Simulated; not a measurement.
**AlRu under changes of volume**

One of the cells (13.387 Å³/atom); the others are scaled copies at fixed shape and fractional positions:

```
CELL_PARAMETERS angstrom
2.99160 0.00000 0.00000
0.00000 2.99160 0.00000
0.00000 0.00000 2.99160
ATOMIC_POSITIONS crystal
Ru 0.50000 0.50000 0.50000
Al 0.00000 0.00000 0.00000
```

- Program: an electronic-structure code
- Functional: r2SCAN
- Potentials or basis: all-electron LAPW, scalar-relativistic
- Cutoff: 241 eV (chosen from the basis error)
- Basis error allowed: 0.001 eV/atom
- k mesh: 9 × 9 × 9
- Occupations: fermi-dirac, width 0.05 eV
- Spin: no spin polarisation

```csv
volume (Å³/atom),energy over the lowest point (meV/atom),pressure (GPa)
12.584,25.74,13.1
12.851,8.62,7.6
13.119,0.36,2.6
13.387,0.00,-1.9
13.655,6.75,-5.9
13.922,?,?
14.190,38.71,-12.8
```

**Question.** What does the run at 13.922 Å³/atom give?

**Answer.** Energy over the lowest point 19.87 meV/atom; pressure -9.6 GPa.

Worked out: A Birch-Murnaghan fit of order 3 (a polynomial in V^(-2/3)) to the other rows has its minimum at 13.26 Å³/atom with B0 = V·E''(V) = 221 GPa and B' = 4.4. It gives 19.85 meV/atom at 13.922 Å³/atom, against the run's 19.87, and -dE/dV = -9.6 GPa, against -9.6.

Energies are extrapolated to zero smearing.

Cost: 7 timed runs behind this (r2SCAN single point; inputs of 2 atoms) took 19 to 21 s of wall time each (median 19 s), on one thread of Intel Xeon at 2.5 GHz (Skylake/Cascade Lake). Launch command: `dft run input.yaml --threads 1 --pin off --max-ram 3072MiB --backend cpu --events-out ev --progress --plain --runs-dir out`. The hosts were shared, so the times are rough. The program was a development build.
